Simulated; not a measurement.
# AlAs (F-43m): notebook, part 2 of 2

Earlier steps stand in the parts before.

## (4) Phonons, PBE, collinear spin, ferromagnetic start

File input.yaml:

```yaml
crystal:
  lattice:
    - [0.0, 2.8304, 2.8304]
    - [2.8304, 0.0, 2.8304]
    - [2.8304, 2.8304, 0.0]
  atoms:
    - { symbol: As, position: [0.75, 0.75, 0.75], spin: 0.5 }
    - { symbol: Al, position: [0.0, 0.0, 0.0] }
hamiltonian:
  xc: pbe
  pseudopotentials: { kind: nc, source: spms }
magnetization:
  spin_polarized: true
kpoints:
  mp_grid: { grid: [8, 8, 8] }
scf:
  occupations: { method: gaussian, width: 0.01 }
phonons:
  method: dfpt
  dielectric: true
  rigid_motions: translations
  qmesh: [2, 2, 2]
  temperatures: { t_max: 1000, t_step: 100 }
  qpath:
    path:
      - [[0.0, 0.0, 0.0], [0.5, 0.0, 0.5], [0.5, 0.25, 0.75], [0.375, 0.375, 0.75], [0.0, 0.0, 0.0], [0.5, 0.5, 0.5], [0.625, 0.25, 0.625], [0.5, 0.25, 0.75], [0.5, 0.5, 0.5], [0.375, 0.375, 0.75]]
      - [[0.625, 0.25, 0.625], [0.5, 0.0, 0.5]]
    npoints: 8
```

Potentials or basis: SPMS NC.

Launch:

```
dft run input.yaml --threads 1 --pin off --max-ram 2560MiB --backend cpu --events-out ev --progress --plain --runs-dir out
```

What it wrote:

```text
Warning: phonons: the dynamical matrix that this run interpolates holds no multipole term above the dipole-dipole one, and a site of this crystal is no centre of inversion, so its interpolated transverse optical and acoustic branches and sound speeds can stay off near Gamma, and the density of states and the thermodynamics with them. What a run solves at a wave vector of phonons.qpoints, Gamma apart, where the deck admits one, is free of this, and under fd what a larger phonons.supercell samples
Warning: RAYON_NUM_THREADS=1 ignored (pool sized by the plan → 1); use --threads N
Engine: dft, aarch64-unknown-linux-gnu
Pseudopotentials: kind: nc
Pseudopotential: As, nc, valence charge 15, recommended cutoff 816.3415873796399 eV (normal), As.nc.paw
Pseudopotential: Al, nc, valence charge 3, recommended cutoff 380.959407443832 eV (normal), Al.nc.paw
Functional definition: PBE
  parameter kappa = 0.804
  parameter beta = 0.06672455060314922
  exchange = pbe_x(kappa = kappa, mu = beta*pi^2/3)
  correlation = pbe_c(beta = beta)
Crystal: 2 atoms, lattice volume = 45.350 Å³
[... 109 lines left out ...]
        396.38      1             5.1887
  optical modes at Γ + LO–TO along q̂ = [0.0000, 0.0000, 1.0000]:
      ω (cm⁻¹)  modes    IR ((D/Å)²/amu)
        361.47      2            10.3773
        396.38      1             5.1887
--- Phonons (arbitrary-q DFPT): 3 irreducible q on the 2×2×2 mesh ---
  q = [0.0000, 0.0000, 0.0000] (star 1, of the zone-centre solve; hermiticity 4.33e-6, symmetrization 8.09e-15): -0.00 -0.00 0.00 361.47 361.47 361.47
  q = [0.0000, 0.0000, -0.5000] (star 4, 2 solved perturbations on 150 of 512 k-point pairs; hermiticity 1.06e-6, symmetrization 4.20e-13): 69.71 69.71 211.11 351.61 351.61 369.06
  q = [0.0000, -0.5000, -0.5000] (star 3, 4 solved perturbations in 308 linear systems a pass and spin channel, the states on 95 of 512 k-point pairs; hermiticity 3.46e-8, symmetrization 9.74e-13): 92.95 92.95 215.34 336.18 336.18 389.56
  sum rule: each row above includes the acoustic sum rule's correction from the zone centre's row sums; it moved no ω² by more than (0.84 cm⁻¹)²
  mesh force constants: q→R imaginary residual 4.85e-17; ASR residual 1.961e-4 → 0.000e0 eV/Å²; symmetrization residual 7.105e-15 eV/Å²
  interpolated dispersion: 83 rows × 6 modes
  density of states and harmonic sums: on the 20×20×20 q-mesh, interpolated from the force constants of a 2×2×2 supercell (with the dipole–dipole term)
  largest difference from the sums on the solved wave vectors: F 6.02e-2 eV, S 9.25e-5 and C_V 3.22e-5 eV/K
  zero-point energy: 0.089000 eV/cell   skipped modes (ω ≤ 0): 3   left out of the sums: 6.25e-5 of the cell's modes: C_V's classical limit lies that fraction below 3 k_B per atom; for a crystal, a wire or a layer, F and S can be off by more, and a phonons.interpolated_qmesh denser along its periods is the remedy for the sampling
```

optical_modes.tsv:

```text
# format = dft-optical-modes/1
# cell_volume_ang3 = 4.5349598076928e1
[... 9 lines left out ...]
0e0	1e0	0e0	3.963848746872898e2	1	5.188656442349038e0	2.430298470633429e-36	-7.393092975879778e-19	-3.8860375107380805e-35	2.2490169174882038e-1	1.182152602727637e-17	6.213758399365426e-34
0e0	0e0	1e0	3.61465039556764e2	2	1.0377312884698075e1	2.2490169174882038e-1	9.841423701138571e-19	-2.9233261262790723e-18	2.2490169174882033e-1	2.2915503924128745e-16	2.335268242622816e-31
0e0	0e0	1e0	3.963848746872897e2	1	5.188656442349037e0	2.630340074816271e-35	2.8904309512078323e-33	-2.4322169572242068e-18	3.176239895247683e-31	-2.672717205095406e-16	2.2490169174882033e-1
```

phbands.tsv:

```text
# q_distance	omega_0_inv_cm	omega_1_inv_cm	omega_2_inv_cm	omega_3_inv_cm	omega_4_inv_cm	omega_5_inv_cm	omega_0_thz	omega_1_thz	omega_2_thz	omega_3_thz	omega_4_thz	omega_5_thz
[... 83 lines left out ...]
6.879700	90.716234	117.866913	210.906915	336.991027	338.271334	383.503776	2.719604	3.533561	6.322830	10.102737	10.141119	11.497154
6.928753	91.523953	110.403422	212.407856	336.717425	337.538157	385.511402	2.743819	3.309811	6.367827	10.094534	10.119139	11.557341
6.977806	92.148911	103.531491	213.647320	336.494967	336.953741	387.204916	2.762555	3.103796	6.404986	10.087865	10.101619	11.608111
7.026860	92.593454	97.928331	214.572319	336.326436	336.528569	388.488274	2.775882	2.935818	6.432716	10.082813	10.088873	11.646585
7.075913	92.859407	94.238827	215.143463	336.220150	336.270332	389.288556	2.783855	2.825209	6.449839	10.079627	10.081131	11.670577
7.124966	92.947926	92.947926	215.336562	336.183726	336.183726	389.560435	2.786509	2.786509	6.455628	10.078535	10.078535	11.678728
```

It took 4.2 min on 1 thread of Arm Neoverse V2, shared host; peak memory 1.3 GiB.

What came out:

| Quantity | Value |
| --- | --- |
| Free energy | -2757.0090 eV |
| Band gap on the k mesh | 1.44 eV, indirect (least direct gap 2.05 eV) |
| Net moment | 0.00 μB per cell |
| Absolute moment | 0.00 μB per cell |
| Electronic dielectric tensor (diagonal) | 9.22 |
| Born charges (mean of the diagonal) | As -2.11; Al +2.11 e |
| Highest phonon frequency, LO-TO splitting left out | 390 cm⁻¹ |
| Static dielectric tensor (diagonal) | 11.09 |

Phonon frequencies in cm⁻¹ (negative: imaginary):
```tsv
q point	frequencies
(0.000, 0.000, 0.000)	0 0 0 361 361 361
(0.000, 0.000, -0.500)	70 70 211 352 352 369
(0.000, -0.500, -0.500)	93 93 215 336 336 390
```

Electronic dielectric tensor:
```
9.22 0.00 0.00
0.00 9.22 0.00
0.00 0.00 9.22
```

Born effective charge tensors (e):
atom 1, As
```
-2.11  0.00  0.00
 0.00 -2.11  0.00
 0.00  0.00 -2.11
```
atom 2, Al
```
2.11 0.00 0.00
0.00 2.11 0.00
0.00 0.00 2.11
```

Static dielectric tensor, electrons and zone-centre modes:
```
11.09  0.00  0.00
 0.00 11.09  0.00
 0.00  0.00 11.09
```

Caveat: the q mesh is small, so phonon branches between its points and thermal values are rough.

## (5) Projected density of states, B3LYP5, spin-orbit coupling, no magnetisation

File input.yaml:

```yaml
crystal:
  lattice: { a: 5.6608, b: 5.6608, c: 5.6608, alpha: 90.0, beta: 90.0, gamma: 90.0 }
  space_group: 216
  reduce_to_primitive: true
  atoms:
    - { symbol: As, wyckoff: "4c", position: [0.25, 0.25, 0.25] }
    - { symbol: Al, wyckoff: "4a", position: [0.0, 0.0, 0.0] }
hamiltonian:
  xc: b3lyp5
  pseudopotentials: { kind: paw_fr }
magnetization:
  noncollinear: true
  spin_orbit: true
kpoints:
  mp_grid: { grid: [5, 5, 5] }
scf:
  occupations: { method: gaussian, width: 0.02 }
  n_extra_bands: 6
output:
  forces: true
  stress: true
  eigenvalues: true
  dos: { projected: true, de: 0.05 }
  write_density: true
  write_potential: true
  elf: true
  volumetric_format: npy
```

Potentials or basis: built-in PAW.

Launch:

```
dft run input.yaml --threads 1 --pin off --max-ram 2560MiB --backend cpu --events-out ev --progress --plain --runs-dir out
```

Wall time 97 s (1 thread of Arm Neoverse V2, shared host); peak memory 1.1 GiB.

It converged, with:

```
Free energy            : -5402.6964 eV
Pressure               : 3.1 GPa
Band gap on the k mesh : 2.84 eV, indirect (least direct gap 3.21 eV)
```

Levels at points of the mesh, in eV from the valence-band top:
```csv
k point,band 14,band 15,band 16,band 17,band 18,band 19,band 20,band 21,band 22,band 23
"(0.00, 0.00, 0.00)",-0.33,0.00,0.00,0.00,0.00,3.21,3.21,5.52,5.52,5.56
```

States per cell in windows of 0.5 eV (zero at the valence-band top; states under -8 eV left out):
| from (eV) | total | As 4p j=1.5 | Al 3p j=1.5 | As 4p j=0.5 | Al 3s j=0.5 | Al 3p j=0.5 | As 4s j=0.5 |
| --- | --- | --- | --- | --- | --- | --- | --- |
| -8.0 | 0.00 | 0.00 | 0.00 | 0.00 | 0.00 | 0.00 | 0.00 |
| -7.5 | 0.00 | 0.00 | 0.00 | 0.00 | 0.00 | 0.00 | 0.00 |
| -7.0 | 0.00 | 0.00 | 0.00 | 0.00 | 0.00 | 0.00 | 0.00 |
| -6.5 | 0.00 | 0.00 | 0.00 | 0.00 | 0.00 | 0.00 | 0.00 |
| -6.0 | 0.73 | 0.25 | 0.04 | 0.15 | 0.25 | 0.02 | 0.02 |
| -5.5 | 0.61 | 0.23 | 0.04 | 0.11 | 0.18 | 0.02 | 0.03 |
| -5.0 | 0.24 | 0.09 | 0.02 | 0.05 | 0.06 | 0.01 | 0.02 |
| -4.5 | 0.13 | 0.05 | 0.01 | 0.03 | 0.03 | 0.00 | 0.01 |
| -4.0 | 0.10 | 0.04 | 0.01 | 0.02 | 0.02 | 0.00 | 0.01 |
| -3.5 | 0.64 | 0.24 | 0.13 | 0.16 | 0.03 | 0.06 | 0.01 |
| -3.0 | 0.57 | 0.22 | 0.10 | 0.15 | 0.03 | 0.05 | 0.01 |
| -2.5 | 0.90 | 0.40 | 0.16 | 0.21 | 0.02 | 0.10 | 0.01 |
| -2.0 | 0.86 | 0.39 | 0.14 | 0.21 | 0.01 | 0.08 | 0.00 |
| -1.5 | 0.71 | 0.37 | 0.11 | 0.16 | 0.00 | 0.06 | 0.00 |
| -1.0 | 0.41 | 0.25 | 0.06 | 0.07 | 0.00 | 0.02 | 0.00 |
| -0.5 | 0.09 | 0.06 | 0.01 | 0.01 | 0.00 | 0.00 | 0.00 |
| 0.0 | 0.00 | 0.00 | 0.00 | 0.00 | 0.00 | 0.00 | 0.00 |
| 0.5 | 0.00 | 0.00 | 0.00 | 0.00 | 0.00 | 0.00 | 0.00 |
| 1.0 | 0.00 | 0.00 | 0.00 | 0.00 | 0.00 | 0.00 | 0.00 |
| 1.5 | 0.00 | 0.00 | 0.00 | 0.00 | 0.00 | 0.00 | 0.00 |
| 2.0 | 0.00 | 0.00 | 0.00 | 0.00 | 0.00 | 0.00 | 0.00 |
| 2.5 | 0.01 | 0.00 | 0.00 | 0.00 | 0.00 | 0.00 | 0.00 |
| 3.0 | 0.10 | 0.01 | 0.04 | 0.00 | 0.01 | 0.02 | 0.01 |
| 3.5 | 0.46 | 0.03 | 0.13 | 0.02 | 0.11 | 0.06 | 0.07 |
| 4.0 | 0.95 | 0.09 | 0.27 | 0.05 | 0.20 | 0.14 | 0.10 |
| 4.5 | 0.53 | 0.07 | 0.14 | 0.04 | 0.09 | 0.07 | 0.04 |
| 5.0 | 0.19 | 0.03 | 0.03 | 0.02 | 0.04 | 0.01 | 0.01 |
| 5.5 | 0.47 | 0.07 | 0.08 | 0.04 | 0.10 | 0.05 | 0.03 |
| 6.0 | 1.47 | 0.19 | 0.39 | 0.10 | 0.20 | 0.19 | 0.08 |
| 6.5 | 0.72 | 0.07 | 0.30 | 0.03 | 0.01 | 0.13 | 0.02 |
| 7.0 | 0.55 | 0.05 | 0.21 | 0.03 | 0.01 | 0.09 | 0.02 |
| 7.5 | 0.16 | 0.01 | 0.06 | 0.01 | 0.00 | 0.02 | 0.01 |

Caveat: odd divisions of the mesh miss points on the zone boundary, where band edges often lie, so the gap on the mesh can be too wide; the PAW data sets come from PBE, with cores solved anew for the run's functional, which leaves a small shift of forces and pressure; the thresholds are loose for stress.

## (6) Summary

```tsv
task	level	potentials or basis	spin	k mesh	cutoff (eV)	smearing	q mesh	points for each segment of the path	gap on the mesh (eV)
Wannier functions	rPW86-PBE	JTH PAW	off	8 × 8 × 8	1350	tetrahedron	-	-	1.58
phonons	PBE	SPMS NC	collinear, ferromagnetic start	8 × 8 × 8	816	gaussian 0.01 eV	2 × 2 × 2	8	1.44
projected density of states	B3LYP5	built-in PAW	SOC, no magnetisation	5 × 5 × 5	420	gaussian 0.02 eV	-	-	2.84
```

Alike in all rows: cell as given.

Caveats: some levels weren't fully converged (some runs); odd divisions of the mesh miss points on the zone boundary, where band edges often lie, so the gap on the mesh can be too wide (some runs); the PAW data sets come from PBE, with cores solved anew for the run's functional, which leaves a small shift of forces and pressure (some runs); the thresholds are loose for stress (some runs).

Total energies depend on the potentials used, so only differences within one code and one set of settings carry meaning.

## (7) Against experiment

Step 4. Measured high-frequency dielectric constant of AlAs: 8.16 (a printed reference work, textbook). This calculation gives 9.22 (+13.0 %).
